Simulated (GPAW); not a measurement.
Ir: relaxation of cell and atoms with PBEsol+D3(BJ)

Ir:

```
Ir
1.0
     2.75138    0.00000    0.00000
    -1.37569    2.38276    0.00000
     0.00000    0.00000    4.46229
Ir
2
Direct
  0.33333 0.66667 0.25000
  0.66667 0.33333 0.75000
```

This isn't the form of Ir at room conditions, which is fcc.

```json
{
 "Program": "GPAW 26.7.0",
 "Task": "relaxation of cell and atoms",
 "Functional": "PBEsol",
 "Dispersion": "D3(BJ)",
 "Potentials or basis": "PAW data sets generated in the run's folder for this functional",
 "Cutoff": "600 eV",
 "Basis": "pw",
 "k mesh": "8 × 8 × 5",
 "Occupations": "fermi-dirac, width 0.05 eV",
 "Spin": "no spin polarisation",
 "Maxiter": "150",
 "Optimizer": "BFGS",
 "Fmax": "0.02 eV/Å",
 "Max steps": "60",
 "Convergence": "density=1e-05 forces=0.0001"
}
```

```json
{
  "Relaxed volume": "13.81 Å³/atom",
  "Relaxed cell": "a = 2.702 Å, b = 2.702 Å, c = 4.366 Å, α = 90.00°, β = 90.00°, γ = 120.00°",
  "Space group after relaxing (to 0.05 Å)": "P6_3/mmc (No. 194)",
  "Energy gained by relaxing": "54.9 meV/atom",
  "Ionic steps": "6",
  "Pressure after relaxing": "0.0 GPa",
  "Band gap on the k mesh": "none (metal or under the smearing width)",
  "Dispersion energy per atom": "-0.732 eV"
}
```

The path:
| step | energy change (eV) | largest force (eV/Å) | pressure (GPa) | volume (Å³) |
| --- | --- | --- | --- | --- |
| 1 | 0.0000 | 0.0000 | -20.22 | 29.25 |
| 2 | -0.0982 | 0.0000 | -7.07 | 28.12 |
| 3 | -0.1095 | 0.0000 | 0.72 | 27.56 |
| 4 | -0.1097 | 0.0000 | 0.00 | 27.61 |
| 5 | -0.1098 | 0.0000 | -0.05 | 27.61 |
| 6 | -0.1098 | 0.0000 | -0.03 | 27.61 |

Final structure:
```xyz
2
Lattice="2.7023 0.0000 0.0000 -1.3512 2.3403 0.0000 0.0000 0.0000 4.3661" Properties=species:S:1:pos:R:3 pbc="T T T"
Ir    0.0000    1.5602    1.0915
Ir    1.3512    0.7801    3.2746
```

Levels at points of the mesh, in eV from the Fermi level:
```
           k point  band 11  band 12  band 13  band 14  band 15  band 16  band 17  band 18  band 19  band 20
(0.00, 0.00, 0.00)    -3.99    -3.29    -3.29    -2.48    -2.48    -0.87     0.32     0.32     7.41    13.84
(0.50, 0.50, 0.00)    -3.67    -3.59    -3.07     0.77     1.09     1.21     3.08     4.56     8.37    10.53
```

Run time: 70 s on 1 thread of Arm Neoverse V2, on a shared host, peak memory 0.24 GiB.

Caveat: the real-space grid changes only in steps as the cell moves; pairwise dispersion overbinds metals, which lowers pressure and volume. The run has no spin-orbit coupling, so splittings on Ir are missing.
